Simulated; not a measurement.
CdTe:

```
Te Cd
1.0
     4.63327    0.00000    0.00000
    -2.31663    4.01253    0.00000
     0.00000    0.00000    7.60243
Te Cd
2 2
Cartesian
  2.3166 1.3375 6.6494
  0.0000 2.6750 2.8481
  2.3166 1.3375 3.8040
  0.0000 2.6750 0.0028
```

Measurements of this composition are mostly on another form, of space group No. 216.

| Property | Result |
| --- | --- |
| Program | unnamed code |
| Task | single point |
| Functional | PBE |
| Potentials or basis | built-in PAW |
| Cutoff | 420 eV (not typed: the program's choice for these potentials) |
| k mesh | 7 × 7 × 4 |
| Occupations | fermi-dirac, width 0.05 eV |
| Spin | no spin polarisation |

On this cell: pressure 1.0 GPa; largest force under 0.003 eV/Å; band gap on the k mesh 0.69 eV, direct.

The same run follows on a disturbed copy (atoms moved at random, drawn with an rms of 0.05 Å):

```
CELL_PARAMETERS angstrom
4.63327 0.00000 0.00000
-2.31663 4.01253 0.00000
0.00000 0.00000 7.60243
ATOMIC_POSITIONS crystal
Te 0.66062 0.33362 0.87128
Te 0.33317 0.66559 0.37525
Cd 0.67246 0.32369 0.50309
Cd 0.33344 0.67466 0.99884
```

What does the disturbed cell give?

The energy moves by +3.4 meV/atom; pressure 1.0 GPa; largest force 0.273 eV/Å; band gap on the k mesh 0.66 eV, direct.

Forces on the atoms (eV/Å):
```
Te   0.052  0.123  0.214
Te   0.160 -0.125 -0.095
Cd  -0.162  0.120 -0.184
Cd  -0.050 -0.118  0.066
```

Stress tensor (GPa, compression positive):
```
 0.60  0.12 -0.21
 0.12  1.21  0.01
-0.21  0.01  1.22
```

Caveats: odd divisions of the mesh miss points on the zone boundary, where band edges often lie, so the gap on the mesh can be too wide; spin-orbit coupling is left out, which moves the levels of the heavy elements.

Of two timed runs behind this (PBE single point; inputs of 4 atoms), the shorter took 6.7 s of wall time and the longer 27 s, on 2 threads of Arm Neoverse V1. Launch command: `dft run input.yaml --threads 2 --pin off --max-ram 5120MiB --backend cpu --events-out ev --progress --plain --runs-dir out`. The hosts were shared with other jobs. The program was a development build.
